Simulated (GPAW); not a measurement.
# PbSe (Clausthalite) (Fm-3m) in GPAW: further runs

One crystal, PbSe (Clausthalite), is run at these levels: revPBE+D3(BJ), revPBE+D4, PBE; tasks: relaxation of cell and atoms, single point.

Everything below comes from runs of GPAW 26.7.0. Logs are shortened: lines on timing, memory, paths and dates and some standing lists are left out, and cuts for length are marked. The log counts tension as positive stress, the text compression.

**Experimental background.**

From a printed reference work, monograph, for a bulk crystal of PbSe at 300 K: band gap 0.28 eV (direct).

How close the calculation comes is told below.

## 1. Starting point

Symmetry: Fm-3m, No. 225, cubic system. Conventional cell: a = 6.121 Å, b = 6.121 Å, c = 6.121 Å, α = 90.00°, β = 90.00°, γ = 90.00°. Pb (site symmetry m-3m) has 6 Se at 3.06 Å as nearest neighbours. Around Se (site symmetry m-3m) lie 6 Pb at 3.06 Å.

## 2. Relaxation of cell and atoms, revPBE+D3(BJ)

Input file run.py:

```python
from ase.calculators.mixing import SumCalculator
from ase.filters import FrechetCellFilter
from ase.io import read, write
from ase.optimize import BFGS
from dftd3.ase import DFTD3
from gpaw import GPAW, PW

atoms = read('PbSe.xyz')

calc = GPAW(mode=PW(600),
            xc='revPBE',
            kpts={'size': (8, 8, 8), 'gamma': True},
            occupations={'name': 'fermi-dirac', 'width': 0.05},
            nbands=19,
            convergence={'density': 1e-05, 'forces': 0.0001},
            maxiter=150,
            txt='gpaw.txt')
atoms.calc = SumCalculator([calc, DFTD3(method='revpbe', damping='d3bj')])
opt = BFGS(FrechetCellFilter(atoms), trajectory='relax.traj', logfile='-')
done = opt.run(fmax=0.05, steps=100)
calc.write('gs.gpw')
write('result.traj', atoms)
print('Converged:', done)
print('Cell:', atoms.cell.cellpar().round(4))
print('Volume:', round(atoms.get_volume(), 4))
print(atoms.get_scaled_positions().round(5))
```

Input file PbSe.xyz:

```xyz
2
Lattice="0.0000000000 3.0606500000 3.0606500000 3.0606500000 0.0000000000 3.0606500000 3.0606500000 3.0606500000 0.0000000000" Properties=species:S:1:pos:R:3 pbc="T T T"
Pb     0.0000000000      0.0000000000      0.0000000000
Se     3.0606500000      3.0606500000      3.0606500000
```

Potentials or basis: the program's PAW data sets (release 1.2.1) made for this functional, pw.

Started as:

```console
$ OMP_NUM_THREADS=1 python run.py
```

gpaw.txt:

```text
__  _  _
 | _ |_)|_||  |
 |__||  | ||/\| - 26.7.0

Input parameters:
  mode=PW(ecut=600.0),
  convergence={'density': 1e-05, 'forces': 0.0001},
  kpts=MonkhorstPack(size=(8, 8, 8), gamma=True),
  maxiter=150,
  nbands=19,
  occupations=Occupations(name='fermi-dirac', width=0.05),
  xc=XC(name='revPBE')

Diagonalizing LCAO Hamiltonian
Converting LCAO to pw mode

                Se

       Pb

Atoms  # Å, Bohr magnetons
|   | symbol |        x |        y |        z |    initial magnetic moments |
|---|--------|----------|----------|----------|-----------------------------|
| 0 |     Pb | 0.000000 | 0.000000 | 0.000000 | ( 0.0000,  0.0000,  0.0000) |
| 1 |     Se | 3.060650 | 3.060650 | 3.060650 | ( 0.0000,  0.0000,  0.0000) |

Unit cell  # Å
| periodic |        x |        y |        z |  lengths |    angles |
|----------|----------|----------|----------|----------|-----------|
|      yes | 0.000000 | 3.060650 | 3.060650 | 4.328413 | 60.000000 |
|      yes | 3.060650 | 0.000000 | 3.060650 | 4.328413 | 60.000000 |
|      yes | 3.060650 | 3.060650 | 0.000000 | 4.328413 | 60.000000 |

Number of symmetries: 48
Symmetry operations  # r_c * U_cc + t_c -> r_c
|    | kind |            matrix            |
|----|------|------------------------------|
|  0 |  σ   |  1, 0, 0,  1, 0,-1,  1,-1, 0 |
|  1 |  C2  |  1, 0, 0,  1,-1, 0,  1, 0,-1 |
|  2 |  E   |  1, 0, 0,  0, 1, 0,  0, 0, 1 |
|  3 |  σ   |  1, 0, 0,  0, 0, 1,  0, 1, 0 |
|  4 |  C4  |  1, 0,-1,  1, 0, 0,  1,-1, 0 |
|  5 |  S6  |  1, 0,-1,  1,-1, 0,  1, 0, 0 |
|  6 |  σ   |  1, 0,-1,  0, 1,-1,  0, 0,-1 |
|  7 |  C3  |  1, 0,-1,  0, 0,-1,  0, 1,-1 |
|  8 |  S6  |  1,-1, 0,  1, 0, 0,  1, 0,-1 |
|  9 |  C4  |  1,-1, 0,  1, 0,-1,  1, 0, 0 |
| 10 |  C3  |  1,-1, 0,  0,-1, 1,  0,-1, 0 |
| 11 |  σ   |  1,-1, 0,  0,-1, 0,  0,-1, 1 |
| 12 |  σ   |  0, 1, 0,  1, 0, 0,  0, 0, 1 |
| 13 |  C4  |  0, 1, 0,  0, 1,-1, -1, 1, 0 |
| 14 |  C3  |  0, 1, 0,  0, 0, 1,  1, 0, 0 |
| 15 |  S6  |  0, 1, 0, -1, 1, 0,  0, 1,-1 |
| 16 |  C2  |  0, 1,-1,  1, 0,-1,  0, 0,-1 |
| 17 |  σ   |  0, 1,-1,  0, 1, 0, -1, 1, 0 |
| 18 |  S4  |  0, 1,-1,  0, 0,-1,  1, 0,-1 |
| 19 |  C4  |  0, 1,-1, -1, 1, 0,  0, 1, 0 |
| 20 |  C3  |  0, 0, 1,  1, 0, 0,  0, 1, 0 |
| 21 |  σ   |  0, 0, 1,  0, 1, 0,  1, 0, 0 |
[... 152 lines left out ...]
convergence criteria:
- Maximum integral of absolute [dens]ity change: 1e-05 electrons / valence electron
- Maximum change in the atomic [forces] across last 2 cycles: 0.0001 eV/Ang OR
Maximum error relative to the maximum force is below inf
- Maximum [total energy] change in last 3 cyles: 0.0005 eV / valence electron
- Maximum integral of absolute [eigenst]ate change: 4e-08 eV^2 / valence electron
maximum number of iterations: 150

SCF iterations
|iter     | |      energy | eigst |  dens |force |
|---------|-|-------------|-------|-------|------|
|iter:   1| |   -8.030256 | -0.25 |       |      |
|iter:   2| |   -7.970020 | -2.07 | -1.23 |      |
|iter:   3| |   -7.776229 | -1.85 | -1.27 |      |
|iter:   4| |   -7.779500 | -3.69 | -1.89 |      |
|iter:   5| |   -7.780765c| -4.17 | -2.27 |      |
|iter:   6| |   -7.780819c| -5.46 | -3.18 |      |
|iter:   7| |   -7.780825c| -6.58 | -3.70 |      |
|iter:   8| |   -7.780825c| -7.51c| -4.44 |      |
|iter:   9| |   -7.780825c| -7.63c| -5.11c|      |
|iter:  10| |   -7.780825c| -8.51c| -5.56c|-22.38c|

Converged in 10 steps
Energy contributions relative to reference atoms: (reference = -633393.709828)

Energy contributions:
  Kinetic:          21.720849
  Coulomb:         -21.687240
  Zero:             -0.074030
  External:          0.000000
  Xc:               -7.740256
  Entropy:          -0.000297
  Spinorbit:         0.000000
  ----------------------------
  Free energy:      -7.780974
  Extrapolated:     -7.780825

dipole moment: (-25.853161, -25.853161, -25.853161)  # |e|*Ang
[... 30 lines left out ...]
Stress tensor  # eV/Ang^3
|         x |         y |         z |
|-----------|-----------|-----------|
| -0.021900 |  0.000000 |  0.000000 |
|  0.000000 | -0.021900 |  0.000000 |
|  0.000000 |  0.000000 | -0.021900 |

Forces  # eV/Ang
|       x |        y |        z |
|---------|----------|----------|
| 0.00000 | -0.00000 | -0.00000 |  # Pb   0
| 0.00000 | -0.00000 | -0.00000 |  # Se   1

Interpolating wave functions to new cell

                Se

       Pb

Atoms  # Å, Bohr magnetons
|   | symbol |        x |        y |        z |    initial magnetic moments |
|---|--------|----------|----------|----------|-----------------------------|
| 0 |     Pb | 0.000000 | 0.000000 | 0.000000 | ( 0.0000,  0.0000,  0.0000) |
| 1 |     Se | 3.058886 | 3.058886 | 3.058886 | ( 0.0000,  0.0000,  0.0000) |

Unit cell  # Å
| periodic |        x |         y |        z |  lengths |    angles |
|----------|----------|-----------|----------|----------|-----------|
|      yes | 0.000000 |  3.058886 | 3.058886 | 4.325917 | 60.000000 |
|      yes | 3.058886 | -0.000000 | 3.058886 | 4.325917 | 60.000000 |
|      yes | 3.058886 |  3.058886 | 0.000000 | 4.325917 | 60.000000 |

Number of symmetries: 48
Symmetry operations  # r_c * U_cc + t_c -> r_c
|    | kind |            matrix            |
|----|------|------------------------------|
|  0 |  σ   |  1, 0, 0,  1, 0,-1,  1,-1, 0 |
|  1 |  C2  |  1, 0, 0,  1,-1, 0,  1, 0,-1 |
|  2 |  E   |  1, 0, 0,  0, 1, 0,  0, 0, 1 |
|  3 |  σ   |  1, 0, 0,  0, 0, 1,  0, 1, 0 |
|  4 |  C4  |  1, 0,-1,  1, 0, 0,  1,-1, 0 |
|  5 |  S6  |  1, 0,-1,  1,-1, 0,  1, 0, 0 |
|  6 |  σ   |  1, 0,-1,  0, 1,-1,  0, 0,-1 |
|  7 |  C3  |  1, 0,-1,  0, 0,-1,  0, 1,-1 |
|  8 |  S6  |  1,-1, 0,  1, 0, 0,  1, 0,-1 |
|  9 |  C4  |  1,-1, 0,  1, 0,-1,  1, 0, 0 |
| 10 |  C3  |  1,-1, 0,  0,-1, 1,  0,-1, 0 |
| 11 |  σ   |  1,-1, 0,  0,-1, 0,  0,-1, 1 |
| 12 |  σ   |  0, 1, 0,  1, 0, 0,  0, 0, 1 |
| 13 |  C4  |  0, 1, 0,  0, 1,-1, -1, 1, 0 |
| 14 |  C3  |  0, 1, 0,  0, 0, 1,  1, 0, 0 |
| 15 |  S6  |  0, 1, 0, -1, 1, 0,  0, 1,-1 |
| 16 |  C2  |  0, 1,-1,  1, 0,-1,  0, 0,-1 |
| 17 |  σ   |  0, 1,-1,  0, 1, 0, -1, 1, 0 |
| 18 |  S4  |  0, 1,-1,  0, 0,-1,  1, 0,-1 |
| 19 |  C4  |  0, 1,-1, -1, 1, 0,  0, 1, 0 |
| 20 |  C3  |  0, 0, 1,  1, 0, 0,  0, 1, 0 |
| 21 |  σ   |  0, 0, 1,  0, 1, 0,  1, 0, 0 |
[... 218 lines left out ...]
Stress tensor  # eV/Ang^3
|         x |         y |         z |
|-----------|-----------|-----------|
| -0.022527 | -0.000000 | -0.000000 |
| -0.000000 | -0.022527 |  0.000000 |
| -0.000000 |  0.000000 | -0.022527 |

Forces  # eV/Ang
|       x |        y |        z |
|---------|----------|----------|
| 0.00000 | -0.00000 | -0.00000 |  # Pb   0
| 0.00000 |  0.00000 | -0.00000 |  # Se   1

Interpolating wave functions to new cell

                Se

       Pb

Atoms  # Å, Bohr magnetons
|   | symbol |        x |        y |        z |    initial magnetic moments |
|---|--------|----------|----------|----------|-----------------------------|
| 0 |     Pb | 0.000000 | 0.000000 | 0.000000 | ( 0.0000,  0.0000,  0.0000) |
| 1 |     Se | 3.051478 | 3.051478 | 3.051478 | ( 0.0000,  0.0000,  0.0000) |

Unit cell  # Å
| periodic |        x |        y |        z |  lengths |    angles |
|----------|----------|----------|----------|----------|-----------|
|      yes | 0.000000 | 3.051478 | 3.051478 | 4.315441 | 60.000000 |
|      yes | 3.051478 | 0.000000 | 3.051478 | 4.315441 | 60.000000 |
|      yes | 3.051478 | 3.051478 | 0.000000 | 4.315441 | 60.000000 |

Number of symmetries: 48
Symmetry operations  # r_c * U_cc + t_c -> r_c
|    | kind |            matrix            |
|----|------|------------------------------|
|  0 |  σ   |  1, 0, 0,  1, 0,-1,  1,-1, 0 |
|  1 |  C2  |  1, 0, 0,  1,-1, 0,  1, 0,-1 |
|  2 |  E   |  1, 0, 0,  0, 1, 0,  0, 0, 1 |
|  3 |  σ   |  1, 0, 0,  0, 0, 1,  0, 1, 0 |
|  4 |  C4  |  1, 0,-1,  1, 0, 0,  1,-1, 0 |
|  5 |  S6  |  1, 0,-1,  1,-1, 0,  1, 0, 0 |
|  6 |  σ   |  1, 0,-1,  0, 1,-1,  0, 0,-1 |
|  7 |  C3  |  1, 0,-1,  0, 0,-1,  0, 1,-1 |
|  8 |  S6  |  1,-1, 0,  1, 0, 0,  1, 0,-1 |
|  9 |  C4  |  1,-1, 0,  1, 0,-1,  1, 0, 0 |
| 10 |  C3  |  1,-1, 0,  0,-1, 1,  0,-1, 0 |
| 11 |  σ   |  1,-1, 0,  0,-1, 0,  0,-1, 1 |
| 12 |  σ   |  0, 1, 0,  1, 0, 0,  0, 0, 1 |
| 13 |  C4  |  0, 1, 0,  0, 1,-1, -1, 1, 0 |
| 14 |  C3  |  0, 1, 0,  0, 0, 1,  1, 0, 0 |
| 15 |  S6  |  0, 1, 0, -1, 1, 0,  0, 1,-1 |
| 16 |  C2  |  0, 1,-1,  1, 0,-1,  0, 0,-1 |
| 17 |  σ   |  0, 1,-1,  0, 1, 0, -1, 1, 0 |
| 18 |  S4  |  0, 1,-1,  0, 0,-1,  1, 0,-1 |
| 19 |  C4  |  0, 1,-1, -1, 1, 0,  0, 1, 0 |
| 20 |  C3  |  0, 0, 1,  1, 0, 0,  0, 1, 0 |
| 21 |  σ   |  0, 0, 1,  0, 1, 0,  1, 0, 0 |
[... 152 lines left out ...]
convergence criteria:
- Maximum integral of absolute [dens]ity change: 1e-05 electrons / valence electron
- Maximum change in the atomic [forces] across last 2 cycles: 0.0001 eV/Ang OR
Maximum error relative to the maximum force is below inf
- Maximum [total energy] change in last 3 cyles: 0.0005 eV / valence electron
- Maximum integral of absolute [eigenst]ate change: 4e-08 eV^2 / valence electron
maximum number of iterations: 150

SCF iterations
|iter     | |      energy | eigst |  dens |force |
|---------|-|-------------|-------|-------|------|
|iter:   1| |   -7.772572 | -2.09 |       |      |
|iter:   2| |   -7.771930 | -4.19 | -2.24 |      |
|iter:   3| |   -7.768649c| -3.79 | -2.28 |      |
|iter:   4| |   -7.768628c| -4.70 | -3.03 |      |
|iter:   5| |   -7.768664c| -5.31 | -3.38 |      |
|iter:   6| |   -7.768670c| -5.87 | -3.71 |      |
|iter:   7| |   -7.768669c| -7.95c| -4.70 |      |
|iter:   8| |   -7.768669c| -7.76c| -5.18c|      |
|iter:   9| |   -7.768669c| -8.50c| -5.94c|-23.67c|

Converged in 9 steps
Energy contributions relative to reference atoms: (reference = -633393.709828)

Energy contributions:
  Kinetic:          22.447750
  Coulomb:         -22.274116
  Zero:             -0.074190
  External:          0.000000
  Xc:               -7.867928
  Entropy:          -0.000370
  Spinorbit:         0.000000
  ----------------------------
  Free energy:      -7.768854
  Extrapolated:     -7.768669

dipole moment: (-25.777161, -25.777161, -25.777161)  # |e|*Ang
[... 30 lines left out ...]
Stress tensor  # eV/Ang^3
|         x |         y |         z |
|-----------|-----------|-----------|
| -0.025204 |  0.000000 |  0.000000 |
|  0.000000 | -0.025204 |  0.000000 |
|  0.000000 |  0.000000 | -0.025204 |

Forces  # eV/Ang
|       x |        y |        z |
|---------|----------|----------|
| 0.00000 |  0.00000 | -0.00000 |  # Pb   0
| 0.00000 | -0.00000 | -0.00000 |  # Se   1

# Writing to gs.gpw (mode='')
```

It took 48 s on 1 thread of Arm Neoverse V1, shared host; peak memory 0.23 GiB.

What came out:

```yaml
Free_energy: -9.1501 eV
Relaxed_volume: 28.41 Å³/atom
Relaxed_cell: a = 4.315 Å, b = 4.315 Å, c = 4.315 Å, α = 60.00°, β = 60.00°, γ = 60.00°
Space_group_after_relaxing_to_0.05_Å: Fm-3m (No. 225)
Energy_gained_by_relaxing: 0.3 meV/atom
Ionic_steps: 3
Pressure_after_relaxing: 0.0 GPa
Band_gap_on_the_k_mesh: 0.27 eV, direct
Dispersion_energy_per_atom: -0.691 eV
```

Step by step:
```tsv
step	energy change (eV)	largest force (eV/Å)	pressure (GPa)	volume (Å³)
1	0.0000	0.0000	-0.45	57.34
2	-0.0002	0.0000	-0.37	57.24
3	-0.0007	0.0000	0.00	56.83
```

Final structure:
```
Pb Se
1.0
     0.00000    3.05148    3.05148
     3.05148    0.00000    3.05148
     3.05148    3.05148    0.00000
Pb Se
1 1
Direct
  0.00000 0.00000 0.00000
  0.50000 0.50000 0.50000
```

Levels at points of the mesh, in eV from the valence-band top:
| k point | band 6 | band 7 | band 8 | band 9 | band 10 | band 11 | band 12 | band 13 | band 14 | band 15 |
| --- | --- | --- | --- | --- | --- | --- | --- | --- | --- | --- |
| (0.00, 0.00, 0.00) | -13.69 | -6.23 | -1.99 | -1.99 | -1.99 | 4.69 | 4.69 | 4.69 | 6.48 | 6.48 |
| (0.50, 0.50, 0.00) | -12.23 | -7.35 | -5.10 | -3.35 | -3.35 | 3.67 | 5.61 | 5.61 | 6.06 | 11.27 |
| (0.50, 0.50, 0.50) | -12.61 | -8.82 | -1.57 | -1.57 | 0.00 | 0.27 | 1.63 | 1.63 | 8.61 | 10.14 |

Caveat: the real-space grid changes only in steps as the cell moves; spin-orbit coupling is left out, which as a rule narrows the gap of such compounds by several tenths of an eV.

(Part 1 of 2 ends here.)
